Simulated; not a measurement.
Rb: competing structures

The calculation used an electronic-structure code, DFT r2SCAN, scalar-relativistic, plane waves, PAW. Settings: cutoff 500 eV, Γ-centred meshes no coarser than 0.19 Å⁻¹ for metals and 0.3 Å⁻¹ for insulators (2π included), Gaussian smearing.

All energies are static (0 K, no zero-point motion). Larger cells and other orderings weren't all tried, so the list isn't exhaustive. For metals, differences of a few meV/atom aren't resolved. No run is spin-polarised.

```
 #                    started from         space group  atoms  V (Å³/atom)  ΔE (meV/atom)  gap on mesh (eV)
 1                   database cell  P6_3/mmc (No. 194)      2         95.6              0              0.00
 2                   database cell     Im-3m (No. 229)      1         94.2              0              0.00
 3                   database cell  P6_3/mmc (No. 194)      4         94.7              0              0.00
 4                   database cell     Fm-3m (No. 225)      1         96.4              0              0.00
 5              samarium (9R) type      R-3m (No. 166)      3         95.6              0              0.00
 6                   database cell    I4/mmm (No. 139)      1         95.4              1              0.00
 7                   database cell    I4/mmm (No. 139)      1         94.7              2              0.00
 8            iodine type, changed       Fmmm (No. 69)      1         95.0              2              0.00
 9        beta-tungsten (A15) type     Pm-3n (No. 223)      8         95.1              6              0.00
10                      omega type    P6/mmm (No. 191)      3         95.3              9              0.00
11  black phosphorus type, changed       Fmmm (No. 69)      2         96.4             31              0.00
12                   database cell       Cmcm (No. 63)      2         96.2             33              0.00
13           simple hexagonal type    P6/mmm (No. 191)      1         96.4             55              0.00
14                   beta-tin type  I4_1/amd (No. 141)      2         96.3             60              0.00
15               simple cubic type     Pm-3m (No. 221)      1         98.3            101              0.00
16                    diamond type     Fd-3m (No. 227)      2        141.3            307              0.00
```

The first two are tied within the noise. The first: Space group P6_3/mmc (No. 194), hexagonal, a = 5.141 Å, c = 8.351 Å. Around Rb lie 12 Rb at 5.12–5.14 Å.

Space group P6_3/mmc (No. 194). a = 5.141 Å, b = 5.141 Å, c = 8.351 Å, α = 90.00°, β = 90.00°, γ = 120.00°
```csv
atom,site,symmetry,x,y,z
Rb,2c,-6m2,0.3333,0.6667,0.2500
```

The second: Space group Im-3m (No. 229), cubic, a = 5.733 Å. Around Rb lie 8 Rb at 4.96 Å and 6 Rb at 5.73 Å.

Run times: 24 of the runs behind this (r2SCAN cell relaxation) took 16 s to 18 min of wall time each (median 2 min), on 1 to 4 threads (processor not recorded). The program was a development build.
